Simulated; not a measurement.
## HgTe: what symmetry allows forces and stress to be

```
Hg Te
1.0
     0.03000    3.00465    3.02684
     3.06189    0.03000    3.02684
     3.09189    3.03465    0.00000
Hg Te
1 1
Direct
  0.99513 0.99513 0.00487
  0.50487 0.50487 0.49513
```

The calculation used an electronic-structure code, DFT PBEsol, scalar-relativistic, plane waves, PAW.

Plane waves to 420 eV, a k mesh through Γ of 10×10×10 on the computed 2-atom cell and Gaussian smearing (0.10 eV); no spin polarisation.

This distorted cell has space group C2, with 2 operations.

Q: Without a calculation: in which directions can each atom feel a force?

A: A force must be left unchanged by every operation that keeps its atom in place, so it lies in the space that those operations leave fixed. Atoms that the group maps onto each other feel forces of one size.
| atom | site symmetry | operations at the site | equivalent to atom | allowed force (Cartesian) |
| --- | --- | --- | --- | --- |
| Hg1 | 2 | 2 | 1 | along (0.00, 0.00, 1.00) |
| Te2 | 2 | 2 | 2 | along (0.00, 0.00, 1.00) |

That leaves 2 independent force components of 6, tied by 1 condition that the forces sum to zero, so 1 remains. A relaxation in this cell that keeps the symmetry moves the atoms in these directions alone.

Q: And the stress tensor?

A: It must be invariant under the point group, which leaves 4 independent components: yz, xz vanish.

Q: Do the computed values obey this?

A: Yes. Forces (eV/Å):
```
Hg1  0.000  0.000  0.123
Te2  0.000  0.000 -0.123
```

Stress (GPa, compression positive, xx yy zz yz xz xy): -2.34 -1.00 -1.35 0.00 0.00 -0.34. The program imposes the same operations on density, forces and stress, so this confirms the analysis and is no independent test of the calculation.

Spin–orbit coupling is left out, which can shift energies with elements as heavy as these.

This rock-salt form isn't the usual stable structure of the compound.

Cost: the PBEsol single point behind this (2 atoms in its input) needed 73 s of wall time on one thread (processor not recorded). The command was `dft run input.yaml --threads 1 --pin off --max-ram 1331MiB --backend cpu --events-out ev --progress --plain --runs-dir out`. The program was a development build.
